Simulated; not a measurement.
## Compressing Be₂B

The calculation used an electronic-structure code, DFT PBE, scalar-relativistic, plane waves, PAW. (420 eV cutoff, 16×16×16 k-mesh, Gaussian smearing of 0.10 eV, no spin polarisation)

Reference structure (relaxed):

```xyz
3
Lattice="0.0000 2.2845 2.2845 2.2845 0.0000 2.2845 2.2845 2.2845 0.0000" Properties=species:S:1:pos:R:3 pbc="T T T"
Be    1.1423    1.1423    1.1423
Be    3.4268    3.4268    3.4268
B     0.0000    0.0000    0.0000
```

Cell and atoms are relaxed at each pressure within the symmetry of the start, at zero temperature, so transitions that lower the symmetry aren't seen. The k-mesh given is that at zero pressure and may differ at others. a, b and c are the lengths of the cell vectors above.

Pressures computed: -2, 2, 5, 10, 20, 40 GPa.

Question: At which pressure does the cell have a = 3.165, b = 3.165 and c = 3.165 Å?

Answer: About 10 GPa, where V/V0 = 0.940.

Time and hardware: 7 of the runs behind this (inputs of 3 atoms) needed 2 to 12 s of wall time each (median 3.4 s), on 1 to 2 threads of Intel Xeon at 2.5 GHz (Skylake/Cascade Lake), where recorded. Some hosts were shared, so the times are rough. The program was a development build.
